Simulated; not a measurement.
# Bi2Te2Se (R-3m): single point with PBE

Aim: the single point of Bi2Te2Se with PBE.

Everything below comes from runs of the program. Logs are shortened: lines on timing, memory, paths and dates and some standing lists are left out, and cuts for length are marked.

**1. The structure**

The structure is trigonal, space group R-3m (No. 166). Conventional cell: a = 4.322 Å, b = 4.322 Å, c = 31.757 Å, α = 90.00°, β = 90.00°, γ = 120.00°. Bi (site symmetry 3m) is surrounded by 3 Te at 3.05 Å and 3 Se at 3.11 Å. Te (site symmetry 3m) has 3 Bi at 3.05 Å as nearest neighbours. Se (site symmetry -3m) is surrounded by 6 Bi at 3.11 Å.

The cell is a database's computed one.

**2. Single point, PBE**

Contents of input.yaml:

```yaml
crystal:
  lattice:
    - [2.1609687617, 1.2476358963, 10.5855712543]
    - [-2.1609687617, 1.2476358963, 10.5855712543]
    - [0.0, -2.4952717926, 10.5855712543]
  atoms:
    - { symbol: Bi, position: [0.39172124, 0.39172124, 0.39172124] }
    - { symbol: Bi, position: [0.60827876, 0.60827876, 0.60827876] }
    - { symbol: Te, position: [0.78040487, 0.78040487, 0.78040487] }
    - { symbol: Te, position: [0.21959513, 0.21959513, 0.21959513] }
    - { symbol: Se, position: [0.0, 0.0, 0.0] }
kpoints:
  mp_grid: { grid: [4, 4, 4] }
scf:
  occupations: { method: fermi_dirac, width: 0.03 }
hamiltonian:
  xc: pbe
  pseudopotentials: { kind: all_electron, lapw: { basis_error: 0.002 } }
output:
  forces: true
  stress: true
  eigenvalues: true
```

Potentials or basis: all-electron LAPW, scalar-relativistic.

Run with:

```bash
$ dft run input.yaml --threads 4 --pin off --max-ram 12288MiB --backend cpu --events-out ev --progress --plain --runs-dir out
```

The program printed:

```text
Warning: RAYON_NUM_THREADS=4 ignored (pool sized by the plan → 4); use --threads N
LAPW: plane waves up to 7.066 Å⁻¹, error target 2.0e-3 eV per atom; small_component_spin mean_spin; Se in spheres of 1.553 Å, 24 of its electrons in bands, Dirac shells []; Te in spheres of 1.497 Å, 24 of its electrons in bands, Dirac shells []; Bi in spheres of 1.555 Å, 37 of its electrons in bands, Dirac shells [] (how accurate: hamiltonian.pseudopotentials.lapw.basis_error, Limitations)
Engine: dft, x86_64-unknown-linux-gnu
Pseudopotentials: kind: all_electron
Pseudopotential: Bi, LAPW, valence charge 37, lapw/all_electron/scalar/gaussian/Bi, Koelling and Harmon's equation, gaussian nucleus
Pseudopotential: Te, LAPW, valence charge 24, lapw/all_electron/scalar/gaussian/Te, Koelling and Harmon's equation, gaussian nucleus
Pseudopotential: Se, LAPW, valence charge 24, lapw/all_electron/scalar/gaussian/Se, Koelling and Harmon's equation, gaussian nucleus
Functional definition: PBE
  parameter kappa = 0.804
  parameter beta = 0.06672455060314922
  exchange = pbe_x(kappa = kappa, mu = beta*pi^2/3)
  correlation = pbe_c(beta = beta)
Crystal: 5 atoms, lattice volume = 171.239 Å³
Basis set: ecut = 190.25221788048685 eV, 1001 PW (Γ), FFT grids on a1−a3, a2−a3, a3, exchange–correlation at level 2
Bands: 88, of which v1, the nominal top of the filled ones, is band 73 counted from 1 (72 counted from 0)
Symmetry: 12 space group operations
Space group: R-3m (ITA 166), of the structure as read, at distance tolerance 5.6e-5 Å
k-points: 13 of 64
Non-local potential: Bi, projectors of the file, none
Non-local potential: Te, projectors of the file, none
Non-local potential: Se, projectors of the file, none
Initial density: superposition of atomic densities (chi_scale 0.1, normalization cell, long waves 10 % of neutral atoms (reshape's long-wave potential 1.10 eV rms, cloud 2.68 Å wide))
Initial wavefunctions: plane waves of lowest kinetic energy (no species holds an atomic orbital)
Functional: x = pbe(κ = 0.804, μ = 0.2195149727645171), c = pbe(β = 0.06672455060314922)
iter 1 solved again at ethr=1.13e-3 eV; its pass at ethr=1.00e-1 eV (dr2=1.65e0 eV) is discarded
SCF iter   1: F=—  HF=-1607308.335088 eV  |F-HF|=—  |Δ(HF+E_count)|=         —  Δρ=1.99e-2  dr2=1.65e0  ethr=1.13e-3  ⟨swp⟩=2.2  Hψ=6994  notcnv=0
preconditioner: auto → Resta (q_TF=auto, 2.657 Å⁻¹)  ε∞=2.9  [insulator: Δε(μ)=0.662 eV  Ē_g=11.022 eV  σ=0.030 eV  W_gap=1.00  n_scr=50 (ndim 8)  ℏωp=15.0 eV  f_vac=0.169  D(μ)=0.00/eV (n_scr^D=0)  ε∞_Penn≈2.9]
SCF iter   2: F=—  HF=-1607307.866967 eV  |F-HF|=—  |Δ(HF+E_count)|=   4.68e-1  Δρ=7.48e-3  dr2=2.14e-1  ethr=1.13e-3  ⟨swp⟩=2.8  Hψ=3569  notcnv=0
SCF iter   3: F=—  HF=-1607307.865967 eV  |F-HF|=—  |Δ(HF+E_count)|=   1.00e-3  Δρ=5.17e-3  dr2=1.20e-1  ethr=1.46e-4  ⟨swp⟩=2.6  Hψ=3553  notcnv=0
SCF iter   4: F=—  HF=-1607307.874972 eV  |F-HF|=—  |Δ(HF+E_count)|=         —  Δρ=2.86e-3  dr2=1.08e-1  ethr=8.21e-5  ⟨swp⟩=2.2  Hψ=3377  notcnv=0
the basis was enlarged: its passes take 60.7 KiB over the memory plan, 4 of 4 planned eigensolver slots
iter 5 solved again at ethr=9.84e-7 eV; its pass at ethr=7.38e-5 eV (dr2=1.44e-3 eV) is discarded
SCF iter   5: F=—  HF=-1607307.866774 eV  |F-HF|=—  |Δ(HF+E_count)|=   8.20e-3  Δρ=5.29e-4  dr2=1.44e-3  ethr=9.84e-7  ⟨swp⟩=2.0  Hψ=5593  notcnv=0
SCF iter   6: F=—  HF=-1607307.867162 eV  |F-HF|=—  |Δ(HF+E_count)|=   3.88e-4  Δρ=2.17e-4  dr2=1.17e-4  ethr=9.83e-7  ⟨swp⟩=2.1  Hψ=3356  notcnv=0
SCF iter   7: F=—  HF=-1607307.867285 eV  |F-HF|=—  |Δ(HF+E_count)|=   1.23e-4  Δρ=7.30e-5  dr2=1.44e-5  ethr=8.04e-8  ⟨swp⟩=3.0  Hψ=3448  notcnv=0
SCF iter   8: F=—  HF=-1607307.867304 eV  |F-HF|=—  |Δ(HF+E_count)|=   1.91e-5  Δρ=2.34e-5  dr2=2.33e-6  ethr=9.88e-9  ⟨swp⟩=3.0  Hψ=3477  notcnv=0
SCF iter   9: F=—  HF=-1607307.867306 eV  |F-HF|=—  |Δ(HF+E_count)|=   2.04e-6  Δρ=7.40e-6  dr2=2.37e-7  ethr=1.60e-9  ⟨swp⟩=3.0  Hψ=3488  notcnv=0
SCF iter  10: F=-1607307.867306 eV  HF=-1607307.867306 eV  |F-HF|=1.65e-8  |Δ(HF+E_count)|=   3.88e-7  Δρ=2.10e-6  dr2=1.44e-8  ethr=1.62e-10  ⟨swp⟩=3.0  Hψ=3514  notcnv=0
SCF 1 converged in 10 iterations: F = -1607307.867306 eV  dr2 = 1.44e-8
SCF converged after 10 iterations
Free energy (F): -1607307.867306 eV
Harris-Foulkes:  -1607307.867306 eV  (|F-HF|=1.65e-8)
Internal energy: -1607307.867300 eV  (E = F + TS)
E sigma→0 (E₀):  -1607307.867303 eV
Entropy (-TS):   -0.000006 eV (-0.001 meV/atom)
Fermi energy:    10.592589 eV
--- Per-component energies (eV) ---
  E_band       = -9387.384057
  E_kinetic    = 1814276.480363
  E_xc         = -33588.524511
  E_electrostatic = -3387995.823152  (all electrons and nuclei)
  E_smearing   = -0.000006  (= −TS)
  E_closure    = 0.000000  (closes the sum)
  E_atoms      = -1607288.857387  (free atoms, spherical and without spin; not in F)
  Σ components = -1607307.867306   (vs F -1607307.867306, Δ=0.00e0)
  Basis errors (estimates in eV, not in F): energy 6.6e-4 per atom: plane waves 6.0e-4 (3.4e-4 summed), levels above the bands 3.5e-118, relativity 9.5e-8, radial functions 6.5e-5, core shells 2.3e-8; eigenvalues (radial functions only) 1.4e-5; not estimated: angular momenta, meshes, grids; target (lapw.basis_error) 2.0e-3; muffin-tin radii Se 1.553 Å, Te 1.497 Å, Bi 1.555 Å
--- Forces (eV/Å), atoms counted from 1 ---
  atom   1  Bi     0.00000000    -0.00000000    -0.00252281
  atom   2  Bi     0.00000000     0.00000000     0.00252281
  atom   3  Te     0.00000000    -0.00000000     0.09665778
  atom   4  Te     0.00000000     0.00000000    -0.09665778
  atom   5  Se     0.00000000    -0.00000000    -0.00000000
  max |Σ_I F_I| component: 5.26e-31 eV/Å
--- Stress (GPa, compression-positive) ---
        0.961920       0.000000       0.000000
        0.000000       0.961920      -0.000000
        0.000000       0.000000       0.607135
  P = ⅓ Tr σ = 0.8437 GPa (8.437 kbar)
--- Band table (eV; the first three rows and the last of 13) ---
  k-point 0: bands = ["-196.9964", "-148.4865", "-148.4865", "-142.8587", "-142.8587", "-137.9856", "-137.9856", "-137.9837", "-137.9837", "-137.9837", "-137.9837", "-137.9818", "-137.9818", "-137.9812", "-137.9812", "-137.9812", "-137.9812", "-137.9808", "-137.9808", "-136.4816", "-136.4536", "-136.4536", "-98.5259", "-98.5259", "-98.5259", "-98.5259", "-98.5198", "-98.5198", "-81.1190", "-81.1190", "-81.1186", "-81.1186", "-81.1186", "-81.1186", "-36.6881", "-36.6822", "-36.6822", "-36.6602", "-36.6602", "-25.8562", "-25.8562", "-25.8559", "-25.8559", "-25.8497", "-25.8497", "-25.8493", "-25.8493", "-25.8463", "-25.8461", "-12.4982", "-12.4982", "-12.4959", "-12.4959", "-12.4925", "-12.4908", "-12.4872", "-12.4872", "-12.4832", "-12.4832", "-3.1569", "-1.9812", "-1.1413", "1.7179", "2.1570", "8.5492", "8.6345", "8.6345", "8.6602", "9.3451", "9.3451", "9.7401", "9.7401", "10.3553", "10.8292", "11.7524", "11.7524", "12.5703", "12.9213", "12.9213", "16.2297", "16.8840", "16.9948", "16.9948", "17.0061", "17.8051", "17.8051", "18.3709", "18.5035"]
  k-point 1: bands = ["-196.9964", "-148.4865", "-148.4865", "-142.8587", "-142.8587", "-137.9856", "-137.9856", "-137.9837", "-137.9837", "-137.9837", "-137.9837", "-137.9818", "-137.9818", "-137.9812", "-137.9812", "-137.9812", "-137.9812", "-137.9808", "-137.9808", "-136.4816", "-136.4536", "-136.4536", "-98.5259", "-98.5259", "-98.5259", "-98.5259", "-98.5198", "-98.5198", "-81.1190", "-81.1190", "-81.1186", "-81.1186", "-81.1186", "-81.1186", "-36.6881", "-36.6822", "-36.6822", "-36.6602", "-36.6602", "-25.8562", "-25.8559", "-25.8556", "-25.8552", "-25.8499", "-25.8497", "-25.8495", "-25.8492", "-25.8458", "-25.8457", "-12.5040", "-12.5003", "-12.4925", "-12.4924", "-12.4901", "-12.4883", "-12.4865", "-12.4858", "-12.4839", "-12.4821", "-2.6890", "-1.4923", "-0.8755", "1.3097", "1.6198", "6.6925", "7.4494", "7.6265", "7.8215", "8.7394", "8.8980", "9.4411", "9.6098", "9.9812", "11.5493", "12.4651", "12.6567", "13.1194", "13.4509", "14.2616", "14.9436", "16.5518", "16.9669", "17.7982", "17.8203", "17.9439", "18.5549", "18.7763", "19.6161"]
  k-point 2: bands = ["-196.9964", "-148.4865", "-148.4865", "-142.8587", "-142.8587", "-137.9856", "-137.9856", "-137.9837", "-137.9837", "-137.9837", "-137.9837", "-137.9818", "-137.9818", "-137.9812", "-137.9812", "-137.9812", "-137.9812", "-137.9808", "-137.9808", "-136.4816", "-136.4536", "-136.4536", "-98.5259", "-98.5259", "-98.5259", "-98.5259", "-98.5198", "-98.5198", "-81.1190", "-81.1190", "-81.1186", "-81.1186", "-81.1186", "-81.1186", "-36.6880", "-36.6822", "-36.6822", "-36.6602", "-36.6602", "-25.8562", "-25.8560", "-25.8550", "-25.8546", "-25.8501", "-25.8497", "-25.8497", "-25.8491", "-25.8454", "-25.8453", "-12.5114", "-12.5059", "-12.4954", "-12.4928", "-12.4905", "-12.4873", "-12.4816", "-12.4788", "-12.4783", "-12.4775", "-1.9243", "-0.7647", "-0.5608", "0.5568", "0.7093", "5.5522", "7.2609", "7.2706", "7.3241", "7.8805", "8.2006", "8.7602", "9.5249", "9.8193", "11.4705", "12.3660", "13.2390", "13.4885", "14.1683", "14.2352", "14.3192", "16.1577", "18.7039", "18.9440", "19.1236", "19.3016", "19.6540", "20.4491", "20.5895"]
  k-point 12: bands = ["-196.9964", "-148.4865", "-148.4865", "-142.8587", "-142.8587", "-137.9856", "-137.9856", "-137.9837", "-137.9837", "-137.9837", "-137.9837", "-137.9818", "-137.9818", "-137.9812", "-137.9812", "-137.9812", "-137.9812", "-137.9808", "-137.9808", "-136.4816", "-136.4536", "-136.4536", "-98.5259", "-98.5259", "-98.5259", "-98.5259", "-98.5198", "-98.5198", "-81.1190", "-81.1190", "-81.1186", "-81.1186", "-81.1186", "-81.1186", "-36.6881", "-36.6822", "-36.6822", "-36.6602", "-36.6602", "-25.8562", "-25.8562", "-25.8559", "-25.8559", "-25.8497", "-25.8497", "-25.8493", "-25.8493", "-25.8463", "-25.8461", "-12.4982", "-12.4982", "-12.4959", "-12.4959", "-12.4925", "-12.4908", "-12.4873", "-12.4873", "-12.4832", "-12.4832", "-3.1435", "-2.0677", "-1.0049", "1.3848", "2.4582", "8.1328", "8.6308", "8.6308", "9.2848", "9.4251", "9.4251", "9.6321", "9.6321", "9.8359", "11.2109", "11.9091", "11.9091", "12.4763", "12.7567", "12.7567", "16.2475", "16.8075", "16.8075", "16.8543", "16.8728", "17.9997", "18.4553", "18.4553", "18.8956"]
```

It took 5.8 s on 4 threads of Intel Xeon 6975P-C (Granite Rapids), shared host; peak memory 0.65 GiB.

Results:

- Free energy: -1607307.8673 eV
- Pressure: 0.8 GPa
- Largest force: 0.097 eV/Å
- Band gap on the k mesh: 0.47 eV, direct

Forces on the atoms (eV/Å):
```
Bi   0.000  0.000 -0.003
Bi   0.000  0.000  0.003
Te   0.000  0.000  0.097
Te   0.000  0.000 -0.097
Se   0.000  0.000  0.000
```

Stress tensor (GPa, compression positive):
```
0.96 0.00 0.00
0.00 0.96 0.00
0.00 0.00 0.61
```

Caveat: the k mesh is coarse (spacing up to 0.42 Å⁻¹), so the values aren't converged; spin-orbit coupling is left out, which as a rule narrows the gap of such compounds by several tenths of an eV. A k mesh can miss the band edges.
